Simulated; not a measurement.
Density of states of MnNi (Pm-3m, a = 2.919 Å, b = 2.919 Å, c = 2.919 Å, α = 90.00°, β = 90.00°, γ = 90.00°), in states per eV and primitive cell, averaged over bins of 0.5 eV. All numbers below come from DFT PBE, scalar-relativistic, plane waves, PAW.

Cutoff 420 eV; k points 14×14×14 on the computed 2-atom cell (Γ-centred); Gaussian smearing, width 0.10 eV; collinear spin from starting moments 3.81 0.93 μB.

The cell is relaxed at this level. The states (both spins) are summed by tetrahedra on a 21×21×21 mesh at the self-consistent density. Energies are bin centres; the table starts no lower than −8 eV and ends at 6 eV, or lower where the solved bands end.

It is a metal at this level.

```tsv
E − E_F (eV)	total	Mn 3d down	Ni 3d down	Mn 3d up	Ni 3d up	Mn 4s up	Ni 4s up
-7.80	0.14	0.00	0.00	0.00	0.00	0.04	0.04
-7.30	0.19	0.00	0.00	0.00	0.00	0.05	0.05
-6.80	0.24	0.00	0.00	0.01	0.00	0.06	0.06
-6.30	0.30	0.00	0.00	0.01	0.01	0.07	0.07
-5.80	0.39	0.01	0.01	0.03	0.02	0.09	0.09
-5.30	0.70	0.01	0.01	0.15	0.09	0.10	0.15
-4.80	1.20	0.02	0.04	0.39	0.28	0.11	0.14
-4.30	2.01	0.05	0.07	0.77	0.68	0.11	0.08
-3.80	2.18	0.14	0.24	0.78	0.71	0.03	0.01
-3.30	3.88	0.22	0.60	1.21	1.48	0.03	0.02
-2.80	4.15	0.28	0.98	1.04	1.49	0.06	0.06
-2.30	3.53	0.34	1.98	0.34	0.67	0.02	0.02
-1.80	7.04	0.50	2.71	1.58	1.98	0.02	0.01
-1.30	4.40	0.30	0.90	1.57	1.31	0.02	0.04
-0.80	2.47	0.04	0.07	1.39	0.77	0.03	0.05
-0.30	0.92	0.08	0.36	0.19	0.15	0.02	0.03
0.20	1.77	0.58	0.66	0.12	0.06	0.07	0.04
0.70	2.40	1.38	0.50	0.09	0.05	0.08	0.04
1.20	2.25	1.58	0.26	0.07	0.04	0.07	0.05
1.70	1.41	0.95	0.12	0.05	0.03	0.06	0.05
2.20	2.47	1.89	0.25	0.04	0.02	0.05	0.04
2.70	0.69	0.36	0.04	0.03	0.02	0.04	0.04
3.20	0.73	0.34	0.02	0.02	0.01	0.03	0.03
3.70	0.66	0.25	0.02	0.01	0.01	0.03	0.02
4.20	0.50	0.14	0.02	0.01	0.01	0.02	0.02
4.70	0.40	0.08	0.01	0.00	0.00	0.01	0.01
5.20	0.31	0.05	0.01	0.00	0.00	0.01	0.01
5.70	0.35	0.03	0.01	0.01	0.00	0.03	0.07
```

The columns after the total are the main Löwdin projections on the occupied valence shells of the potentials; 2 others are left out. The rest of the total lies in those, in shells that are empty in the free atom, which aren't projected, and between the atoms.

Only parallel moments were tried here.

Only this magnetic start was tried.

Cost: 3 timed runs behind this took 17 to 96 s of wall time each, on 1 to 10 threads of Intel Xeon Platinum 8259CL (Skylake/Cascade Lake), where recorded. Launch command of the longest: `dft run input.yaml --threads 10 --pin off --max-ram 40960MiB --backend cpu --events-out ev --progress --plain --runs-dir out`. Some hosts were shared with other jobs. The program was a development build.
